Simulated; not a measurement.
Runs of the program on KI. It takes space group Fm-3m (No. 225, cubic). Conventional cell: a = 7.066 Å, b = 7.066 Å, c = 7.066 Å, α = 90.00°, β = 90.00°, γ = 90.00°. I (site symmetry m-3m) has 6 K at 3.53 Å as nearest neighbours. K (site symmetry m-3m) has 6 I at 3.53 Å as nearest neighbours.

```tsv
level	cutoff (eV)	gap on the mesh (eV)	pressure (GPa)	relaxed volume (Å³/atom)
r2SCAN	500	4.58	0.0	(a)
RPBE+D3(BJ)	420	4.35	0.0	(c)
revPBE	420	3.95	0.0	(b)
RPBE	420	3.95	0.0	51.06
RPBE+D4	420	4.17	0.0	46.24
```

Alike in all rows: task relaxation of cell and atoms; potentials or basis built-in PAW; no spin polarisation; cell relaxed; k mesh 7 × 7 × 7; smearing fermi-dirac 0.05 eV.

Problem. Fill in the values left out.

Solution. (a) 44.59; (b) 50.38; (c) 31.54.

Caveats: odd divisions of the mesh miss points on the zone boundary, where band edges often lie, so the gap on the mesh can be too wide; the plane-wave basis is chosen anew once the cell has moved, so the energies of steps on either side of that aren't comparable; spin-orbit coupling is left out, which moves the levels of the heavy elements; the PAW data sets come from PBE, with cores solved anew for the run's functional, which leaves a small shift of forces and pressure; the volume moved by over 15 % (some runs).

A k mesh can miss the band edges, and the runs leave out spin-orbit coupling on I.

Runs at the PBE level aren't shown here.

Wall time of the runs with 2 atoms in the input: RPBE+D4 cell relaxation, 5.6 s; RPBE cell relaxation, 6.2 s; revPBE cell relaxation, 6.6 s; RPBE+D3(BJ) cell relaxation, 6.9 s; r2SCAN cell relaxation, 11 s. They ran on 2 threads of Arm Neoverse V1. Each time covers all that its run computed. The hosts were shared, so the times are rough. The program was a development build.
